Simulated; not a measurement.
LaI, DFT, PBEsol, PAW with the program's default frozen-core files, scalar-relativistic, run on 1 thread of Intel(R) Xeon(R) 6975P-C (Granite Rapids) on a shared host.

The cell is COD entry 4343902, as deposited and not checked against the literature; nothing was relaxed. The listed cell was then made from it by scaling, straining or moving an atom.

Command: `dft run input.yaml --threads 1 --pin off --max-ram 4096MiB --backend cpu --events-out ev --progress --plain --runs-dir out`

```yaml
crystal:
  lattice:
    - [3.9809072384, 0.0, 0.0]
    - [-1.9904536191, 3.4475667985, 0.0]
    - [0.0, 0.0, 9.8398041299]
  atoms:
    - { symbol: La, position: [0.0, 0.0, 0.0] }
    - { symbol: La, position: [0.0, 0.0, 0.5] }
    - { symbol: I, position: [0.3333333333, 0.6666666667, 0.25] }
    - { symbol: I, position: [0.6666666667, 0.3333333333, 0.75] }
kpoints:
  mp_grid: { grid: [8, 8, 3] }
scf:
  occupations: { method: fermi_dirac, width: 0.02 }
hamiltonian:
  xc: pbesol
  pseudopotentials: { kind: paw }
output:
  forces: true
  stress: true
  eigenvalues: true
  efg: { contact_densities: true }
```

Task: How large is the problem that the program sets up?

Result: 20 irreducible k-points, 2661 plane waves at Γ, 34 bands.

Task: About how long does it take, and how much memory does it use?

Result: 5.2 s of wall time for 7 SCF iterations, with a peak of 0.54 GiB. Times on shared machines scatter by tens of per cent.

Task: And the same cell and mesh by crystal-made all-electron datasets, asked for forces, stress, eigenvalues, efg, on the same hardware?

Result: 10 s, peak memory 0.82 GiB.
